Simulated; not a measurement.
# BaO2 (I4/mmm): notebook, part 2 of 2

Earlier steps stand in the parts before.

**4. Projected density of states, r2SCAN**

input.yaml reads:

```yaml
crystal:
  lattice:
    - [-1.9008, 1.9008, 3.3893]
    - [1.9008, -1.9008, 3.3893]
    - [1.9008, 1.9008, -3.3893]
  atoms:
    - { symbol: Ba, position: [0.0, 0.0, 0.0] }
    - { symbol: O, position: [0.6093, 0.6093, 0.0] }
    - { symbol: O, position: [0.3907, 0.3907, 0.0] }
hamiltonian:
  xc: r2scan
  pseudopotentials: { kind: paw }
kpoints:
  mp_grid: { grid: [6, 6, 6] }
scf:
  occupations: { method: fermi_dirac, width: 0.05 }
  n_extra_bands: 7
output:
  forces: true
  stress: true
  eigenvalues: true
  dos: { projected: true, de: 0.05, nscf_kmesh: { grid: [9, 9, 9] } }
```

Potentials or basis: built-in PAW.

Started as:

```
$ dft run input.yaml --threads 2 --pin off --max-ram 5632MiB --backend cpu --events-out ev --progress --plain --runs-dir out
```

Standard output:

```text
Warning: RAYON_NUM_THREADS=2 ignored (pool sized by the plan → 2); use --threads N
scf.n_extra_bands = 7 over 11 filled bands (N_el = 22.0): the run solves 18 bands
Engine: dft, aarch64-unknown-linux-gnu
Pseudopotentials: kind: paw
Pseudopotential: Ba, paw, valence charge 10, recommended cutoff 500 eV (meta_gga), Ba.paw
Pseudopotential: O, paw, valence charge 6, recommended cutoff 500 eV (meta_gga), O.paw
Functional definition: r2SCAN
  parameter k0 = 0.174
  parameter k1 = 0.065
  parameter a1 = 4.9479
  exchange = r2scan_x(k0 = k0, k1 = k1, a1 = a1)
  correlation = r2scan_c
Crystal: 3 atoms, lattice volume = 48.983 Å³
Basis set: ecut = 500 eV, 1241 PW (Γ), exchange–correlation on 128×128×128 points (64 copies of the dense FFT grid, shifted against one another)
[... 40 lines left out ...]
  E_aug_tail   = 0.001989  (compensation charges beyond the density's cutoff)
  E_vtau       = 21.083102  (kinetic-family band-sum trace: ∫τ·v_τ [+ j·A + Jᵃ·Aᵃ] dr)
  E_ewald      = -1288.653188
  E_core_change = 0.006534  (= ΣΔE_core)
  E_smearing   = -0.000000  (= −TS)
  E_closure    = -0.000000  (closes the sum)
  Σ components = -7102.683902   (vs F -7102.683902, Δ=0.00e0)
--- Forces (eV/Å), atoms counted from 1 ---
  atom   1  Ba    -0.00000000    -0.00000000    -0.00000000
  atom   2  O     -0.00000000     0.00000000    -0.12924282
  atom   3  O     -0.00000000     0.00000000     0.12924282
  max |Σ_I F_I| component: 2.17e-18 eV/Å
--- Stress (GPa, compression-positive) ---
        0.921333       0.000000       0.000000
        0.000000       0.921333       0.000000
        0.000000       0.000000       1.486741
  P = ⅓ Tr σ = 1.1098 GPa (11.098 kbar)
--- Band table (eV; the first three rows and the last of 30) ---
  k-point 0: bands = ["-18.4239", "-13.1610", "-6.7877", "-2.6923", "-2.6860", "-2.6860", "2.1880", "4.8114", "4.8114", "7.2921", "7.2921", "12.3294", "13.9321", "14.3470", "16.5363", "16.5509", "16.5511", "17.0016"]
  k-point 1: bands = ["-18.3034", "-13.3127", "-6.8671", "-2.9357", "-2.6772", "-2.5770", "2.3181", "3.9725", "4.8774", "6.9890", "7.7803", "13.5132", "14.2573", "15.0520", "15.7938", "16.2351", "16.6347", "17.6085"]
  k-point 2: bands = ["-18.0838", "-13.4648", "-7.0575", "-3.3954", "-3.3182", "-2.5171", "2.6167", "4.2798", "5.0823", "6.4497", "8.2715", "14.0916", "15.4601", "15.9622", "16.1438", "16.3284", "17.0271", "17.9813"]
  k-point 29: bands = ["-18.2029", "-13.3161", "-7.8668", "-2.9625", "-2.9625", "-2.0357", "3.1636", "4.8416", "4.8416", "8.4428", "8.4428", "11.1296", "13.4849", "15.2169", "17.2832", "17.2853", "17.8054", "17.8054"]
```

pdos.tsv:

```text
# format = dft-pdos/7
# g_bin_mean(E): the states in a bin one row spacing wide, centred on E, divided by that spacing. States that the method places at a single energy (under output.dos.method: tetrahedron, those of a tetrahedron whose four corners have one energy) are counted whole in the row whose bin holds that energy (on the edge of two bins, in the lower row). The sum of g_bin_mean over a run of rows, times the row spacing, is the number of states from half a spacing under the first of them to half a spacing over the last (a plain sum, not the trapezoid rule).
[... 15 lines left out ...]
-28.523863	0.000000e0
[... 5423 lines left out ...]
9.576137	0.000000e0	0.000000e0	0.000000e0	0.000000e0
9.626137	0.000000e0	0.000000e0	0.000000e0	0.000000e0
```

Run time: 4.6 s. Hardware: 2 threads of Arm Neoverse V2, shared host; peak memory 0.46 GiB.

What came out:

```
Free energy            : -7102.6839 eV
Pressure               : 1.1 GPa
Largest force          : 0.129 eV/Å
Band gap on the k mesh : 2.69 eV, direct
```

Forces in eV/Å, atoms in the order of the input:
```
Ba   0.000  0.000  0.000
O    0.000  0.000 -0.129
O    0.000  0.000  0.129
```

Levels at points of the mesh, in eV from the valence-band top:
| k point | band 8 | band 9 | band 10 | band 11 | band 12 | band 13 | band 14 | band 15 |
| --- | --- | --- | --- | --- | --- | --- | --- | --- |
| (0.00, 0.00, 0.00) | -3.63 | -3.63 | -1.15 | -1.15 | 3.89 | 5.49 | 5.90 | 8.09 |
| (0.00, 0.00, -0.50) | -3.28 | -3.23 | -2.24 | -0.24 | 5.57 | 6.95 | 7.39 | 8.65 |
| (0.00, -0.50, 0.00) | -4.79 | -4.68 | -0.48 | -0.39 | 3.80 | 5.62 | 6.67 | 7.90 |
| (-0.50, -0.50, -0.50) | -3.60 | -3.60 | 0.00 | 0.00 | 2.69 | 5.04 | 6.77 | 8.84 |

States per cell in windows of 1 eV (zero at the valence-band top; states under -8 eV left out):
| from (eV) | total | O 2p | Ba 6s | O 2s | Ba 5p | Ba 5s |
| --- | --- | --- | --- | --- | --- | --- |
| -8.0 | 0.00 | 0.00 | 0.00 | 0.00 | 0.00 | 0.00 |
| -7.0 | 0.04 | 0.03 | 0.00 | 0.00 | 0.00 | 0.00 |
| -6.0 | 1.41 | 1.18 | 0.04 | 0.11 | 0.05 | 0.01 |
| -5.0 | 2.64 | 2.38 | 0.05 | 0.06 | 0.10 | 0.01 |
| -4.0 | 1.91 | 1.71 | 0.01 | 0.00 | 0.16 | 0.00 |
| -3.0 | 0.02 | 0.02 | 0.00 | 0.00 | 0.00 | 0.00 |
| -2.0 | 0.86 | 0.77 | 0.00 | 0.00 | 0.00 | 0.00 |
| -1.0 | 3.11 | 2.97 | 0.00 | 0.00 | 0.02 | 0.00 |
| 0.0 | 0.01 | 0.01 | 0.00 | 0.00 | 0.00 | 0.00 |
| 1.0 | 0.00 | 0.00 | 0.00 | 0.00 | 0.00 | 0.00 |
| 2.0 | 0.01 | 0.00 | 0.00 | 0.00 | 0.00 | 0.00 |
| 3.0 | 0.29 | 0.06 | 0.01 | 0.01 | 0.00 | 0.00 |
| 4.0 | 1.54 | 0.82 | 0.07 | 0.11 | 0.01 | 0.00 |
| 5.0 | 1.32 | 0.56 | 0.09 | 0.06 | 0.01 | 0.00 |
| 6.0 | 2.23 | 0.19 | 0.33 | 0.04 | 0.01 | 0.01 |
| 7.0 | 2.09 | 0.08 | 0.20 | 0.02 | 0.01 | 0.01 |

Caveat: spin-orbit coupling is left out, which moves the levels of the heavy elements; the PAW data sets come from PBE, with cores solved anew for the run's functional, which leaves a small shift of forces and pressure. A k mesh can miss the band edges.

**5. Projected density of states, HSE06**

input.yaml, as its differences from that of step 4:

```diff
@@ -10,3 +10,3 @@
 hamiltonian:
-  xc: r2scan
+  xc: hse06
   pseudopotentials: { kind: paw }
@@ -21,2 +21,6 @@
   eigenvalues: true
-  dos: { projected: true, de: 0.05, nscf_kmesh: { grid: [9, 9, 9] } }
+  dos: { projected: true, de: 0.05 }
+  write_density: true
+  write_potential: true
+  elf: true
+  volumetric_format: npy
```

Started as:

```
$ dft run input.yaml --threads 2 --pin off --max-ram 5632MiB --backend cpu --events-out ev --progress --plain --runs-dir out
```

It took 34 s on 2 threads of Arm Neoverse V2, shared host; peak memory 1.6 GiB.

The run converged. Its results:

```yaml
Free_energy: -7089.4023 eV
Pressure: 0.1 GPa
Largest_force: 0.678 eV/Å
Band_gap_on_the_k_mesh: 3.81 eV, direct
```

Forces on the atoms (eV/Å):
```
Ba   0.000  0.000  0.000
O    0.000  0.000 -0.678
O    0.000  0.000  0.678
```

Stress tensor (GPa, compression positive):
```
 0.69  0.00  0.00
 0.00  0.69  0.00
 0.00  0.00 -0.94
```

Levels at points of the mesh, in eV from the valence-band top:
| k point | band 7 | band 8 | band 9 | band 10 | band 11 | band 12 | band 13 | band 14 | band 15 | band 16 |
| --- | --- | --- | --- | --- | --- | --- | --- | --- | --- | --- |
| (0.00, 0.00, 0.00) | -6.13 | -3.74 | -3.74 | -1.20 | -1.20 | 5.05 | 6.43 | 7.78 | 9.17 | 9.27 |
| (0.00, 0.00, -0.50) | -5.49 | -3.33 | -3.30 | -2.31 | -0.24 | 7.40 | 8.13 | 8.48 | 9.88 | 10.09 |
| (0.00, -0.50, 0.00) | -4.99 | -4.88 | -4.66 | -0.50 | -0.41 | 5.19 | 6.85 | 7.91 | 9.05 | 10.38 |
| (-0.50, -0.50, -0.50) | -5.07 | -3.69 | -3.69 | 0.00 | 0.00 | 3.81 | 6.75 | 7.80 | 9.94 | 10.20 |

States per cell in windows of 1 eV (zero at the valence-band top; states under -8 eV left out):
```
from (eV)  total  O 2p  Ba 6s  O 2s  Ba 5p  Ba 5s
     -8.0   0.00  0.00   0.00  0.00   0.00   0.00
     -7.0   0.00  0.00   0.00  0.00   0.00   0.00
     -6.0   1.22  1.03   0.05  0.08   0.04   0.01
     -5.0   3.35  2.99   0.05  0.08   0.16   0.01
     -4.0   1.42  1.25   0.01  0.00   0.14   0.00
     -3.0   0.03  0.03   0.00  0.00   0.00   0.00
     -2.0   0.99  0.91   0.00  0.00   0.00   0.00
     -1.0   2.98  2.86   0.00  0.00   0.02   0.00
      0.0   0.00  0.00   0.00  0.00   0.00   0.00
      1.0   0.00  0.00   0.00  0.00   0.00   0.00
      2.0   0.00  0.00   0.00  0.00   0.00   0.00
      3.0   0.00  0.00   0.00  0.00   0.00   0.00
      4.0   0.14  0.00   0.00  0.00   0.00   0.00
      5.0   1.15  0.47   0.08  0.08   0.00   0.00
      6.0   1.55  0.63   0.11  0.09   0.01   0.00
      7.0   2.30  0.40   0.32  0.06   0.01   0.01
```

Caveat: the pressure holds a Pulay correction of +0.4 GPa for the finite cutoff; spin-orbit coupling is left out, which moves the levels of the heavy elements; the PAW data sets come from PBE, with cores solved anew for the run's functional, which leaves a small shift of forces and pressure; the thresholds are loose for stress. A k mesh can miss the band edges.

**6. Projected density of states, PBE0**

input.yaml, as its differences from that of step 5:

```diff
@@ -10,3 +10,3 @@
 hamiltonian:
-  xc: hse06
+  xc: pbe0
   pseudopotentials: { kind: paw }
@@ -22,5 +22 @@
   dos: { projected: true, de: 0.05 }
-  write_density: true
-  write_potential: true
-  elf: true
-  volumetric_format: npy
```

Potentials or basis: built-in PAW.

Started as:

```
$ dft run input.yaml --threads 2 --pin off --max-ram 5632MiB --backend cpu --events-out ev --progress --plain --runs-dir out
```

It took 32 s on 2 threads of Arm Neoverse V2, shared host; peak memory 1.6 GiB.

Results (log left out):

```
Free energy            : -7088.5486 eV
Pressure               : 0.1 GPa
Largest force          : 0.675 eV/Å
Band gap on the k mesh : 4.57 eV, direct
```

Forces on the atoms (eV/Å):
```
Ba   0.000  0.000  0.000
O    0.000  0.000 -0.675
O    0.000  0.000  0.675
```

Stress tensor (GPa, compression positive):
```
 0.63  0.00  0.00
 0.00  0.63  0.00
 0.00  0.00 -1.06
```

Levels at points of the mesh, in eV from the valence-band top:
| k point | band 7 | band 8 | band 9 | band 10 | band 11 | band 12 | band 13 | band 14 | band 15 | band 16 |
| --- | --- | --- | --- | --- | --- | --- | --- | --- | --- | --- |
| (0.00, 0.00, 0.00) | -6.14 | -3.74 | -3.74 | -1.22 | -1.22 | 5.81 | 7.18 | 8.59 | 9.96 | 10.05 |
| (0.00, 0.00, -0.50) | -5.50 | -3.33 | -3.29 | -2.34 | -0.25 | 8.20 | 8.91 | 9.26 | 10.68 | 10.85 |
| (0.00, -0.50, 0.00) | -5.01 | -4.89 | -4.65 | -0.50 | -0.40 | 5.96 | 7.62 | 8.69 | 9.83 | 11.15 |
| (-0.50, -0.50, -0.50) | -5.07 | -3.68 | -3.68 | 0.00 | 0.00 | 4.57 | 7.54 | 8.57 | 10.74 | 10.96 |

States per cell in windows of 0.5 eV (zero at the valence-band top; states under -8 eV left out):
| from (eV) | total | O 2p | Ba 5p | O 2s | Ba 6s | Ba 5s |
| --- | --- | --- | --- | --- | --- | --- |
| -8.0 | 0.00 | 0.00 | 0.00 | 0.00 | 0.00 | 0.00 |
| -7.5 | 0.00 | 0.00 | 0.00 | 0.00 | 0.00 | 0.00 |
| -7.0 | 0.00 | 0.00 | 0.00 | 0.00 | 0.00 | 0.00 |
| -6.5 | 0.00 | 0.00 | 0.00 | 0.00 | 0.00 | 0.00 |
| -6.0 | 0.24 | 0.21 | 0.00 | 0.01 | 0.02 | 0.00 |
| -5.5 | 0.84 | 0.71 | 0.03 | 0.06 | 0.03 | 0.00 |
| -5.0 | 2.02 | 1.78 | 0.08 | 0.08 | 0.04 | 0.01 |
| -4.5 | 1.32 | 1.19 | 0.08 | 0.01 | 0.02 | 0.00 |
| -4.0 | 1.44 | 1.27 | 0.14 | 0.00 | 0.01 | 0.00 |
| -3.5 | 0.14 | 0.12 | 0.02 | 0.00 | 0.00 | 0.00 |
| -3.0 | 0.00 | 0.00 | 0.00 | 0.00 | 0.00 | 0.00 |
| -2.5 | 0.02 | 0.02 | 0.00 | 0.00 | 0.00 | 0.00 |
| -2.0 | 0.26 | 0.23 | 0.00 | 0.00 | 0.00 | 0.00 |
| -1.5 | 0.64 | 0.59 | 0.00 | 0.00 | 0.00 | 0.00 |
| -1.0 | 1.23 | 1.16 | 0.01 | 0.00 | 0.00 | 0.00 |
| -0.5 | 1.84 | 1.78 | 0.01 | 0.00 | 0.00 | 0.00 |
| 0.0 | 0.00 | 0.00 | 0.00 | 0.00 | 0.00 | 0.00 |
| 0.5 | 0.00 | 0.00 | 0.00 | 0.00 | 0.00 | 0.00 |
| 1.0 | 0.00 | 0.00 | 0.00 | 0.00 | 0.00 | 0.00 |
| 1.5 | 0.00 | 0.00 | 0.00 | 0.00 | 0.00 | 0.00 |
| 2.0 | 0.00 | 0.00 | 0.00 | 0.00 | 0.00 | 0.00 |
| 2.5 | 0.00 | 0.00 | 0.00 | 0.00 | 0.00 | 0.00 |
| 3.0 | 0.00 | 0.00 | 0.00 | 0.00 | 0.00 | 0.00 |
| 3.5 | 0.00 | 0.00 | 0.00 | 0.00 | 0.00 | 0.00 |
| 4.0 | 0.00 | 0.00 | 0.00 | 0.00 | 0.00 | 0.00 |
| 4.5 | 0.01 | 0.00 | 0.00 | 0.00 | 0.00 | 0.00 |
| 5.0 | 0.06 | 0.00 | 0.00 | 0.00 | 0.00 | 0.00 |
| 5.5 | 0.13 | 0.01 | 0.00 | 0.00 | 0.00 | 0.00 |
| 6.0 | 0.57 | 0.21 | 0.00 | 0.04 | 0.04 | 0.00 |
| 6.5 | 0.73 | 0.34 | 0.00 | 0.06 | 0.06 | 0.00 |
| 7.0 | 0.75 | 0.31 | 0.00 | 0.05 | 0.05 | 0.00 |
| 7.5 | 0.83 | 0.28 | 0.00 | 0.04 | 0.08 | 0.00 |

Caveat: the pressure holds a Pulay correction of +0.4 GPa for the finite cutoff; spin-orbit coupling is left out, which moves the levels of the heavy elements; the PAW data sets come from PBE, with cores solved anew for the run's functional, which leaves a small shift of forces and pressure; the thresholds are loose for stress.

**7. Overview**

```csv
level,cutoff (eV),gap on the mesh (eV),pressure (GPa),largest force (eV/Å)
revPBE,420,2.38,5.4,0.20
BLYP,420,2.46,7.1,0.51
r2SCAN,500,2.69,1.1,0.13
HSE06,420,3.81,0.1,0.68
PBE0,420,4.57,0.1,0.67
```

Alike in all rows: task projected density of states; potentials or basis built-in PAW; no spin polarisation; cell as given; k mesh 6 × 6 × 6; smearing fermi-dirac 0.05 eV.

On the cell as given the gap runs from 2.38 eV (revPBE) to 4.57 eV (PBE0). The pressure there spans 0.1 GPa (PBE0) to 7.1 GPa (BLYP); a positive pressure means that this level wants a larger cell, a negative one a smaller.

Caveats: spin-orbit coupling is left out, which moves the levels of the heavy elements; the PAW data sets come from PBE, with cores solved anew for the run's functional, which leaves a small shift of forces and pressure; the thresholds are loose for stress (some runs).

Total energies depend on the potentials used, so only differences within one code and one set of settings carry meaning.
